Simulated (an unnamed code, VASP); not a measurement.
# SrTe: VASP beside the unnamed code

The input INCAR:

```
SYSTEM = SrTe
  ALGO = Fast
  EDIFF = 1E-8
  ENCUT = 520
  GGA = PE
  ISIF = 2
  ISMEAR = -1
  LASPH = .True.
  LCHARG = .False.
  LEFG = .True.
  LREAL = .False.
  LWAVE = .False.
  NBANDS = 15
  NELM = 60
  PREC = Accurate
  SIGMA = 0.01
```

Contents of KPOINTS:

```
k-points
0
Gamma
  7 7 7
  0 0 0
```

File POSCAR:

```
SrTe
1.0
    0.0000000000      3.3558353104      3.3558353104
    3.3558353104      0.0000000000      3.3558353104
    3.3558353104      3.3558353104      0.0000000000
Sr Te
1 1
Direct
    0.0000000000      0.0000000000      0.0000000000
    0.5068817441      0.5068817441      0.5068817441
```

Input for the unnamed code:

```yaml
crystal:
  lattice:
    - [0.0, 3.3558353104, 3.3558353104]
    - [3.3558353104, 0.0, 3.3558353104]
    - [3.3558353104, 3.3558353104, 0.0]
  atoms:
    - { symbol: Sr, position: [0.0, 0.0, 0.0] }
    - { symbol: Te, position: [0.5068817441, 0.5068817441, 0.5068817441] }
kpoints:
  mp_grid: { grid: [7, 7, 7] }
scf:
  occupations: { method: fermi_dirac, width: 0.01 }
hamiltonian:
  xc: pbe
  pseudopotentials: { kind: paw }
output:
  forces: true
  stress: true
  eigenvalues: true
  efg: { contact_densities: true }
  write_density: true
  write_potential: true
  elf: true
  volumetric_format: npy
```

Alike in both runs: task electric field gradients; functional PBE; k mesh 7 × 7 × 7; occupations fermi-dirac, width 0.01 eV; no spin polarisation.

|  | VASP | unnamed code |
| --- | --- | --- |
| version | VASP 6.6.1 | unnamed code |
| potentials or method | VASP PAW PBE potentials, release 64 (Sr_sv, Te) | PAW with the unnamed code's default frozen-core files, scalar-relativistic |
| plane-wave cutoff (eV) | 520 | 420 |
| valence electrons in the cell | 16 | 26 |

The unnamed code gave:

| Quantity | Value |
| --- | --- |
| gap on the k mesh at the Fermi level (eV) | 1.85 |
| pressure (GPa) | 0.2 |
| rms of the force components (eV/Å) | 0.109 |
| Vzz of the field gradient on the site that differs most (V/Å²) | 0.7 |

Question: What did VASP give for the same quantities?

Answer: gap on the k mesh at the Fermi level (eV): 1.82; pressure (GPa): 0.3; rms of the force components (eV/Å): 0.111; Vzz of the field gradient on the site that differs most (V/Å²): 0.7.

Atom by atom the forces differ by 0.001 eV/Å (rms over components). The two sets of potentials don't hold the same shells in valence. The unnamed code warned: «gradients_without_spin_orbit».

Caveats: spin-orbit coupling is left out, which moves the levels of the heavy elements; an odd mesh through Γ misses points on the zone boundary, where band edges often lie.

Run times:

|  | VASP | unnamed code |
| --- | --- | --- |
| wall time | not given | 9 s |
| run on | 1 core | 1 thread |
| processor | Intel Xeon Platinum 8488C (Sapphire Rapids) | not recorded |
| launch command | `mpirun -np 1 vasp_std > vasp.out` | `dft run input.yaml --threads 1 --pin off --max-ram 2048MiB --backend cpu --events-out ev --progress --plain --runs-dir out` |

Each run was timed once on a shared host, so it is rough. A run may also have computed things that aren't shown. The unnamed code was a development build.
